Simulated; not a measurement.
input.yaml for In₂Au

```yaml
crystal:
  lattice:
    - [0.0, 3.251, 3.251]
    - [3.251, 0.0, 3.251]
    - [3.251, 3.251, 0.0]
  atoms:
    - { symbol: In, position: [0.25, 0.25, 0.25] }
    - { symbol: In, position: [0.75, 0.75, 0.75] }
    - { symbol: Au, position: [0.0, 0.0, 0.0] }
basis:
  ecutwfc: 420
kpoints:
  mp_grid: { grid: [4, 4, 4] }
hamiltonian:
  xc: pw92
scf:
  occupations: { method: tetrahedron }
output:
  forces: true
  stress: true
  eigenvalues: true
```

Command:

```bash
dft run input.yaml --threads 1 --pin off --max-ram 1331MiB --backend cpu --events-out ev --progress --plain --runs-dir out
```

From the log (HF is the Harris–Foulkes energy, dr2 the density residual in eV):

```text
Warning: output.forces, output.stress, relax.cell or npt_langevin: where a Kohn–Sham band that disperses or a degenerate level is filled in part under the method tetrahedron, the forces or the stress that this run publishes need not agree with its energy (scf.occupations.method in the input reference, under Limitations); prefer a smearing scheme for the forces or the stress
band count auto-derived: 28 (N_el = 45.0; filled up to band 23; 27 by the electrons, moments and atoms)
Pseudopotential: In, paw, valence charge 13, recommended cutoff 420 eV (normal)
Pseudopotential: Au, paw, valence charge 19, recommended cutoff 420 eV (normal)
Crystal: 3 atoms, lattice volume = 68.720 Å³
Basis set: ecut = 420 eV, 1363 PW (Γ)
Bands: 28, of which v1, the nominal top of the filled ones, is band 23 counted from 1 (22 counted from 0)
Symmetry: 48 space group operations
Space group: Fm-3m (ITA 225), of the structure as read, at distance tolerance 4.1e-5 Å
k-points: 8 of 64
PAW frozen core: In, regenerated for the run's functional, and the local potential with it (the file was generated under x = pbe(κ = 0.804, μ = 0.2195), c = pbe(β = 0.0667))
PAW frozen core: Au, regenerated for the run's functional, and the local potential with it (the file was generated under x = pbe(κ = 0.804, μ = 0.2195), c = pbe(β = 0.0667))
Initial density: superposition of atomic densities, corrected by the library's trained network
SCF iter   1: HF=-23779.962787 eV  Δρ=8.50e-3  dr2=3.35e-2
SCF iter   2: HF=-23779.956455 eV  Δρ=3.61e-3  dr2=4.66e-3
SCF iter   3: HF=-23779.955550 eV  Δρ=8.74e-4  dr2=3.79e-4
SCF iter   4: HF=-23779.955458 eV  Δρ=1.89e-4  dr2=4.08e-5
SCF iter   5: HF=-23779.955397 eV  Δρ=7.31e-5  dr2=7.94e-6
SCF iter   6: HF=-23779.955403 eV  Δρ=2.90e-5  dr2=1.04e-6
SCF iter   7: HF=-23779.955410 eV  Δρ=1.04e-5  dr2=1.02e-7
SCF iter   8: F=-23779.955407 eV  HF=-23779.955407 eV  Δρ=1.76e-6  dr2=1.93e-9
SCF 1 converged in 8 iterations: F = -23779.955407 eV  dr2 = 1.93e-9
SCF converged after 8 iterations
Stability not checked: this state was not tested for a lower state beside it, because cold or Methfessel-Paxton smearing, or corrected tetrahedra, fill the levels in a way that the test cannot read (fill_not_monotonic; see scf.lower_state_search)
Free energy (F): -23779.955407 eV
E sigma→0 (E₀):  -23779.955407 eV
Entropy (-TS):   -0.010914 eV (-3.638 meV/atom)
Fermi energy:    12.701097 eV
--- Forces (eV/Å), atoms counted from 1 ---
  atom   1  In    -0.00000000    -0.00000000     0.00000000
  atom   2  In    -0.00000000     0.00000000    -0.00000000
  atom   3  Au    -0.00000000    -0.00000000    -0.00000000
--- Stress (GPa, compression-positive) ---
       -1.497975       0.000000      -0.000000
       -0.000000      -1.497975      -0.000000
        0.000000      -0.000000      -1.497975
  P = ⅓ Tr σ = -1.4980 GPa (-14.980 kbar)
```

Settings here are deliberately varied, not converged.

Timing: of two timed runs behind this (inputs of 3 atoms), the shorter took 2.3 s of wall time and the longer 2.9 s, on one thread (processor not recorded). Of these: PBE single point, 2.9 s. The program was a development build.
